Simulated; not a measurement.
Input of a run:

Contents of input.yaml:

```yaml
crystal:
  lattice:
    - [-2.006733, 2.05625, 2.485255]
    - [2.032969, -2.050295, 2.501786]
    - [2.05167, 2.095232, -2.480401]
  atoms:
    - { symbol: Th, position: [0.0, 0.0, 0.0] }
    - { symbol: H, position: [0.25, 0.75, 0.5] }
    - { symbol: H, position: [0.75, 0.25, 0.5] }
hamiltonian:
  xc: rpbe
  pseudopotentials: { kind: paw_fr }
magnetization:
  noncollinear: true
  spin_orbit: true
kpoints:
  mp_grid: { grid: [6, 6, 7] }
scf:
  occupations: { method: methfessel_paxton, width: 0.1 }
output:
  forces: true
  stress: true
  eigenvalues: true
  xc_energy_on_converged_density: [lda, pbe, pbesol, revpbe, blyp]
```

Potentials or basis: built-in PAW.

Command:

```bash
$ dft run input.yaml --threads 2 --pin off --max-ram 5120MiB --backend cpu --events-out ev --progress --plain --runs-dir out
```

Task: Estimate the band gap on the k mesh.

Result: None (metal or under the smearing width).

Task: What does it give for the pressure?

Result: -2.3 GPa.

Task: Estimate the largest force.

Result: 0.056 eV/Å.

Stress tensor (GPa, compression positive):
```
-2.66 -0.21 -0.62
-0.21 -3.12 -0.09
-0.62 -0.09 -1.17
```

Caveat: the PAW data sets come from PBE, with cores solved anew for the run's functional, which leaves a small shift of forces and pressure.

The run behind this (3 atoms in its input) took 9.7 s (wall time) on 2 threads of Arm Neoverse V1, with a peak memory of 0.57 GiB. The host was shared with other jobs. The program was a development build.
